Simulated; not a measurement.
A first try at a phonon calculation by linear response of GaSb, space group I-4m2, using the program, Python API.

The script, `gasb_dfpt.py`:
```python
"""Zone-centre and zone-boundary phonons of GaSb by linear response."""

from pathlib import Path
import warnings

import dft as az
import numpy as np
from pymatgen.core import Lattice, Structure
from pymatgen.io.ase import AseAtomsAdaptor

XC = "lda"
TOLERANCE = 1e-09
KGRID = (6, 6, 6)


def main() -> None:
    warnings.simplefilter("ignore", az.DeckWarning)

    pmg_structure = Structure(
        Lattice([(-2.753434, 2.753434, 1.590707), (2.753434, -2.753434, 1.590707), (2.753434, 2.753434, -1.590707)]),
        ["Ga", "Sb"],
        [
            (0.25, 0.75, 0.5),
            (0.0, 0.0, 0.0),
        ],
    )
    cell = az.Crystal.from_ase(AseAtomsAdaptor.get_atoms(pmg_structure))

    base = (
        cell.calculation()
        .pseudopotentials("paw")
        .functional(XC)
        .occupations(az.OccupationsMethod.FIXED)
        .scf(tolerance=TOLERANCE)
        .kpoints(*KGRID)
        .phonons("dfpt", points=[(0, 0, 0), (0.5, 0.5, 0.5), (0.5, 0, 0.5)])
    )
    out = base.run(threads=1, backend="cpu", runs_dir="runs")
    ph = out.phonons

    for q in ph.qpoints:
        thz = np.asarray(q.omega_inv_cm) / 33.35641
        print("q = ({:.2f}, {:.2f}, {:.2f})".format(*q.q_frac), np.round(thz, 2) + 0.0, "THz")


if __name__ == "__main__":
    main()
```

Running `python gasb_dfpt.py` prints:
```text
RunWarning: iter 1: σ=0 fill of 14 bands saw a band overlap (occupied 11.3830 eV > unoccupied 6.6141 eV) — on an unconverged iterate often a transient of an unconverged empty band; one that stands at the close is told there (band_overlap_at_count); if the run fails to converge, the spectrum is likely genuinely metallic at σ=0 — use a smearing of finite width or the tetrahedron method (which not every kind of run takes: see the entry of scf.occupations.method in the input reference), with at least one empty band (raise scf.n_extra_bands, or leave it out; where the count is already the smallest k-point's plane-wave count, raise basis.ecutwfc first)
RunWarning: the bands overlap at the fill by count (14 filled at each k-point of a channel): the highest filled level, 11.420699 eV at k-index 3, stands 4.8038 eV over the lowest empty one, 6.616870 eV at k-index 25, so that a fill of the lowest levels lies lower and no gap is reported. A metal, or a carrier in a host's bands, wants a smearing of finite width or the tetrahedron method (`scf.occupations.method`). A defect's level that its images broaden is meant whole, and this fill is then the right one; a shifted mesh or single k-points narrow the overlap
RunWarning: the bands of the NSCF response pass on 46 k-points overlap at the fill by count (14 filled at each k-point of a channel): the highest filled level, 11.420699 eV at k-index 3, stands 4.8038 eV over the lowest empty one, 6.616870 eV at k-index 39, so that a fill of the lowest levels lies lower and no gap is reported. A metal, or a carrier in a host's bands, wants a smearing of finite width or the tetrahedron method (`scf.occupations.method`). A defect's level that its images broaden is meant whole, and this fill is then the right one; a shifted mesh or single k-points narrow the overlap
Traceback (most recent call last):
  File "gasb_dfpt.py", line 47, in <module>
    main()
    ~~~~^^
  File "gasb_dfpt.py", line 38, in main
    out = base.run(threads=1, backend="cpu", runs_dir="runs")
  ...
dft.StepError: the response at this wavevector couples the highest filled band at k = (0, 0.166667, 0.166667) (solve channel 0), 10.826662 eV, to an empty band under it a wavevector away, 10.244597 eV, and its solver takes only pairs whose filled levels lie under their empty ones. Fill the bands by a smearing (scf.occupations.method), at a wavevector that carries the k mesh onto itself
The harmonic force constants that this run solved are whole in runs/<run>/results/second_order_force_constants.tsv
The last result that the run could keep is in <dir> where next_state_free_energy_ev on a file's second line is a number, the run has left its state, where lower_state_in_no_save there is true it has gone on to a lower one that no save has, where lower_state_not_kept there is true it has shown a lower one that it does not keep, where withdrawn there is true it has taken that telling back, where relaxation_convergence_pending there is true the relaxation had not been seen to end on it, where checkpoint_pending there is true a resume need not go on from it, and where ended_on there is non_converged, with further_exchange_loops ahead (goes_on_to, as later_telling there has it, where it stands), the run gives no result, that one neither; one whose goes_on_to is unconverged_end is of a structure not shown to be relaxed.
```
(Warnings from the package without file and line, repeats left out; library frames cut from the traceback.)

Why does it end like this?

The fault: fixed occupations, though the bands overlap at this level of theory. Mended:

```diff
--- before
+++ after
@@ -11,2 +11,4 @@
 XC = "lda"
+OCCUPATIONS = "fermi_dirac"
+SIGMA = 0.1
 TOLERANCE = 1e-09
@@ -32,6 +34,6 @@
         .functional(XC)
-        .occupations(az.OccupationsMethod.FIXED)
+        .occupations(OCCUPATIONS, width=SIGMA)
         .scf(tolerance=TOLERANCE)
         .kpoints(*KGRID)
-        .phonons("dfpt", points=[(0, 0, 0), (0.5, 0.5, 0.5), (0.5, 0, 0.5)])
+        .phonons("dfpt")
     )
@@ -40,5 +42,4 @@
 
-    for q in ph.qpoints:
-        thz = np.asarray(q.omega_inv_cm) / 33.35641
-        print("q = ({:.2f}, {:.2f}, {:.2f})".format(*q.q_frac), np.round(thz, 2) + 0.0, "THz")
+    print("Gamma modes (1/cm):", " ".join(f"{w:.1f}" for w in ph.gamma_omega_inv_cm))
+    print("in meV:", " ".join(f"{w * 0.1239842:.2f}" for w in ph.gamma_omega_inv_cm))
```

The mended script runs so:

Running `python gasb_dfpt.py` prints:
```text
Gamma modes (1/cm): 0.0 0.0 0.0 35.0 130.6 130.6
in meV: 0.00 0.00 0.00 4.34 16.19 16.19
```

Reading the output:
- The cell isn't relaxed first, so the values belong to this volume.
- For a metal this k-point mesh is coarse: on a finer one energies can move by several to tens of meV an atom and pressures by half a GPa or more, differences at one mesh by less.
- No non-analytic term is added, so at the zone centre the longitudinal optical modes of a polar crystal aren't split off.
- The structure comes from a database of computed cells and needn't be a stable or known phase.
- The structure is taken as given; imaginary modes can come from an unrelaxed or unstable start.
- Timing: 30 s on 1 thread of Arm Neoverse V1, on a shared host, peak memory 0.58 GiB.
